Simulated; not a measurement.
# CsTaWO6: the band gap up the ladder of functionals

The task here is to estimate one member of a computed series from the others.

Code: an electronic-structure code. PAW datasets, plane waves. The values are computed, spin-unpolarised, and not measurements.

### Starting point

The cell was relaxed beforehand with r2SCAN.

The symmetry is Imma (No. 74, orthorhombic); a = 7.310 Å, b = 7.375 Å, c = 10.402 Å in the conventional setting, 15.58 Å³ an atom. Near Cs stand 6 O at 3.21–3.33 Å; near Ta stand 6 O at 1.96–1.98 Å; near W stand 6 O at 1.90–1.92 Å; near O stand 2 W at 1.92 Å; near O stand 2 Ta at 1.96 Å.

Structure file:

```
Cs Ta W O
1.0
    -3.65513    3.68752    5.20081
     3.65513   -3.68752    5.20081
     3.65513    3.68752   -5.20081
Cs Ta W O
2 2 2 12
Direct
  0.12242 0.87242 0.25000
  0.87758 0.12758 0.75000
  0.00000 0.50000 0.50000
  0.50000 0.50000 0.00000
  0.50000 0.50000 0.50000
  0.50000 0.00000 0.00000
  0.55755 0.80755 0.75000
  0.18654 0.43654 0.75000
  0.55903 0.81700 0.12092
  0.19609 0.43811 0.37908
  0.19609 0.81700 0.75797
  0.55903 0.43811 0.74203
  0.44245 0.19245 0.25000
  0.81346 0.56346 0.25000
  0.44097 0.18300 0.87908
  0.80391 0.56189 0.62092
  0.80391 0.18300 0.24203
  0.44097 0.56189 0.25797
```

The first run:

The input, input.yaml:

```yaml
crystal:
  lattice:
    - [-3.6551287034, 3.6875168673, 5.2008139635]
    - [3.6551287034, -3.6875168673, 5.2008139635]
    - [3.6551287034, 3.6875168673, -5.2008139635]
  atoms:
    - { symbol: Cs, position: [0.1224217318, 0.8724217318, 0.25] }
    - { symbol: Cs, position: [0.8775782682, 0.1275782682, 0.75] }
    - { symbol: Ta, position: [0.0, 0.5, 0.5] }
    - { symbol: Ta, position: [0.5, 0.5, 0.0] }
    - { symbol: W, position: [0.5, 0.5, 0.5] }
    - { symbol: W, position: [0.5, 0.0, 0.0] }
    - { symbol: O, position: [0.5575501556, 0.8075501556, 0.75] }
    - { symbol: O, position: [0.1865426105, 0.4365426105, 0.75] }
    - { symbol: O, position: [0.5590311406, 0.8170042771, 0.1209176139] }
    - { symbol: O, position: [0.1960866632, 0.4381135268, 0.3790823861] }
    - { symbol: O, position: [0.1960866632, 0.8170042771, 0.7579731365] }
    - { symbol: O, position: [0.5590311406, 0.4381135268, 0.7420268635] }
    - { symbol: O, position: [0.4424498444, 0.1924498444, 0.25] }
    - { symbol: O, position: [0.8134573895, 0.5634573895, 0.25] }
    - { symbol: O, position: [0.4409688594, 0.1829957229, 0.8790823861] }
    - { symbol: O, position: [0.8039133368, 0.5618864732, 0.6209176139] }
    - { symbol: O, position: [0.8039133368, 0.1829957229, 0.2420268635] }
    - { symbol: O, position: [0.4409688594, 0.5618864732, 0.2579731365] }
kpoints:
  mp_grid: { grid: [6, 6, 6] }
  band_path:
    path:
      - [[0.0, 0.0, 0.0], [0.5, 0.5, -0.5], [0.3734817336448, 0.6265182663552, -0.3734817336448]]
      - [[-0.3734817336448, 0.3734817336448, 0.3734817336448], [0.0, 0.0, 0.0], [0.3756797770484, -0.3756797770484, 0.3756797770484]]
      - [[0.6243202229516, 0.3756797770484, -0.3756797770484], [0.5, 0.5, -0.5]]
      - [[0.0, 0.0, 0.0], [-2.978771451877e-18, 0.5, 2.978771451877e-18], [0.25, 0.25, 0.25], [0.5, -2.978771451877e-18, -6.770022146953e-17], [0.0, 0.0, 0.0], [1.708521421612e-17, -1.708521421612e-17, 0.5], [0.25, 0.25, 0.25]]
    npoints: 10
hamiltonian:
  xc: pbe
scf:
  occupations: { method: fermi_dirac, width: 0.02 }
  n_extra_bands: 8
output:
  forces: true
  stress: true
  eigenvalues: true
```

Steps of the session up to this table: PBE band path; r2SCAN at the same geometry; HSE06 at the same geometry; PBE+SOC; PBE0.

One table of the session follows, with a row left open; its other results are not shown here.

| level | gap (eV) |
| --- | --- |
| PBE | 2.96 |
| r2SCAN | 3.26 |
| HSE06 | 4.22 |
| PBE+SOC | ? |
| PBE0 | 4.98 |

Q: Estimate the row for PBE+SOC from the others.

**Answer.** gap (eV): 2.85. In the column «gap (eV)» it is the lowest.

Meshes: PBE 6×6×6, r2SCAN 6×6×6, HSE06 4×4×4, PBE+SOC 6×6×6, PBE0 4×4×4

The gap runs from 2.85 eV (PBE+SOC) to 4.98 eV (PBE0). Against HSE06, PBE is short by 1.26 eV, at 70 % of it, and r2SCAN 77 %. PBE0 lies 0.76 eV above HSE06, which differs from it by screening the long-range exchange.

Caveats from the session: Warnings in the runs' records: stress scf threshold loose, stress exchange threshold loose.

Run times: 5 timed runs behind this (inputs of 18 atoms) needed 23 s to 3.8 min of wall time each (median 29 s), on one NVIDIA H100 GPU, with 4 threads of AMD EPYC 7R13 (Zen 3). Among them: PBE band structure, 23 s; r2SCAN single point, 24 s; HSE06 single point, 3.3 min; PBE0 single point, 3.8 min. Each time covers all that its run computed. The hosts were shared with other jobs. The program was a development build.
